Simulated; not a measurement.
# MgF2: the band gap up the ladder of functionals

The task here is to estimate one member of a computed series from the others.

Program: an electronic-structure code. PAW datasets, plane waves. Calculated at 0 K for a non-magnetic cell.

## The system as given

The cell was relaxed beforehand with r2SCAN.

The symmetry is P4_2/mnm (No. 136, tetragonal); a = 4.622 Å, c = 3.046 Å in the conventional setting, 10.85 Å³ an atom. Near Mg stand 6 F at 1.98–1.99 Å; near F stand 3 Mg at 1.98–1.99 Å.

Coordinates:

```
Mg F
1.0
     4.62190    0.00000    0.00000
     0.00000    4.62209    0.00000
     0.00000    0.00000    3.04615
Mg F
2 4
Cartesian
  2.3109 2.3110 1.5231
  0.0000 0.0000 0.0000
  3.7110 0.9106 1.5231
  0.9109 3.7115 1.5231
  1.4000 1.4005 0.0000
  3.2219 3.2216 0.0000
```

The first run:

input.yaml reads:

```yaml
crystal:
  lattice:
    - [4.6218997748, 0.0, 0.0]
    - [0.0, 4.6220926138, 0.0]
    - [0.0, 0.0, 3.0461460138]
  atoms:
    - { symbol: Mg, position: [0.5, 0.5, 0.5] }
    - { symbol: Mg, position: [0.0, 0.0, 0.0] }
    - { symbol: F, position: [0.802911421, 0.1970073641, 0.5] }
    - { symbol: F, position: [0.197088579, 0.8029926359, 0.5] }
    - { symbol: F, position: [0.302911421, 0.3029926359, 0.0] }
    - { symbol: F, position: [0.697088579, 0.6970073641, 0.0] }
kpoints:
  mp_grid: { grid: [6, 6, 8] }
  band_path:
    path:
      - [[0.0, 0.0, 0.0], [0.0, 0.5000104305051, 0.0], [0.4999895694949, 0.5000104305051, 0.0], [0.0, 0.0, 0.0], [0.0, 0.0, 0.5], [0.0, 0.5000104305051, 0.5], [0.4999895694949, 0.5000104305051, 0.5], [0.0, 0.0, 0.5]]
      - [[0.0, 0.5000104305051, 0.0], [0.0, 0.5000104305051, 0.5]]
      - [[0.4999895694949, 0.5000104305051, 0.0], [0.4999895694949, 0.5000104305051, 0.5]]
    npoints: 10
hamiltonian:
  xc: pbe
scf:
  occupations: { method: fermi_dirac, width: 0.02 }
  n_extra_bands: 5
output:
  forces: true
  stress: true
  eigenvalues: true
```

Run with:

```
$ dft run input.yaml --threads 4 --pin off --max-ram 6451MiB --backend cpu --events-out ev --progress --plain --runs-dir out
```

Steps of the session up to this table: PBE band path; r2SCAN at the same geometry; HSE06 at the same geometry; PBE0 at the same geometry.

One table of the session follows, with a row left open; its other results are not shown here.

```
 level  gap (eV)
   PBE         ?
r2SCAN      8.07
 HSE06      9.47
  PBE0     10.24
```

Estimate the missing values for PBE.

As computed: gap (eV): 7.16. In the column «gap (eV)» it is the lowest.

Meshes: PBE 6×6×8, r2SCAN 6×6×8, HSE06 4×4×6, PBE0 4×4×6

The gap runs from 7.16 eV (PBE) to 10.24 eV (PBE0). PBE reaches 76 % of the HSE06 value, and r2SCAN 85 %. PBE0 lies 0.77 eV above HSE06, which differs from it by screening the long-range exchange.

To keep in mind: Warnings in the runs' records: stress exchange threshold loose, stress scf threshold loose.

Wall-clock times with 6 atoms in the input: PBE band structure, 3.3 s; r2SCAN single point, 5.9 s; HSE06 single point, 35 s; PBE0 single point, 35 s. They ran on 4 threads of Arm Neoverse V2. This isn't a like-for-like benchmark. The hosts were shared with other jobs. The program was a development build.
